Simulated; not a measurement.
AlRh:

```
Rh Al
1.0
     2.97732    0.00000    0.00000
     0.00000    2.97732    0.00000
     0.00000    0.00000    2.97732
Rh Al
1 1
Direct
  0.50000 0.50000 0.50000
  0.00000 0.00000 0.00000
```

The cell comes from a database or a generator and needn't be the stable form of this composition.

Base run:

| Quantity | Value |
| --- | --- |
| Program | unnamed code |
| Functional | LDA |
| Potentials or basis | all-electron LAPW, scalar-relativistic |
| Cutoff | 246 eV (chosen from the basis error) |
| Basis error allowed | 0.001 eV/atom |
| k mesh | 9 × 9 × 9 |
| Occupations | gaussian, width 0.1 eV |
| Spin | no spin polarisation |

Its results: band gap on the k mesh none (metal or under the smearing width); pressure -6.2 GPa.

Question: The run is repeated on the same cell with these changes: functional from LDA to PBEsol; occupations from gaussian, width 0.1 eV to gaussian, width 0.02 eV. What comes out?

Answer: Band gap on the k mesh none (metal or under the smearing width); pressure -1.2 GPa.

Wall-clock times with 2 atoms in the input: LDA single point, 6.1 s; PBEsol single point, 6.6 s. They ran on one thread of Arm Neoverse V1. This isn't a like-for-like benchmark. The hosts were shared, and the program was a development build.
